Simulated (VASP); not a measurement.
A run of VASP 6.6.1 is set up as follows.

The input INCAR:

```
SYSTEM = YHg
PREC     = Accurate       ! precision mode
ENCUT    = 520            ! plane-wave cutoff, eV
EDIFF    = 1E-7           ! SCF threshold, eV
ISMEAR   = 0              ! smearing method
SIGMA    = 0.1            ! smearing width, eV
LREAL    = .FALSE.        ! projectors in reciprocal space
LASPH    = .TRUE.         ! aspherical terms in the spheres
NELM     = 100            ! most SCF steps
ALGO     = Normal         ! electronic algorithm
ISIF     = 2              ! what is computed and relaxed
LWAVE    = .FALSE.        ! write WAVECAR
LCHARG   = .FALSE.        ! write CHGCAR
GGA      = PE             ! functional
NBANDS   = 18             ! bands
```

Contents of KPOINTS:

```
regular mesh
0
G
  12 12 12
  0 0 0
```

File POSCAR:

```
YHg
1.0
    3.6513299450      0.0000000000      0.0000000000
    0.0000000000      3.6513299450      0.0000000000
    0.0000000000      0.0000000000      3.6513299450
Y Hg
1 1
Direct
    0.5000000000      0.5000000000      0.5000000000
    0.0000000000      0.0000000000      0.0000000000
```

Potentials or basis: VASP PAW PBE potentials, release 64 (Y_sv, Hg).

The run is started by

```bash
$ cat potpaw_PBE.64/Y_sv/POTCAR potpaw_PBE.64/Hg/POTCAR > POTCAR
$ mpirun -np 1 vasp_std > vasp.out
```

**Question.** Estimate the band gap on the k mesh.

**Answer.** None (metal or under the smearing width).

**Question.** What does it give for the pressure?

**Answer.** 4.6 GPa.

The run has no spin-orbit coupling, so splittings on Hg are missing.

The PBE single point behind this (2 atoms in its input) needed 25 s (wall time) on one MPI rank of Intel Xeon 6975P-C (Granite Rapids). The host was shared with other jobs, which can slow a run.
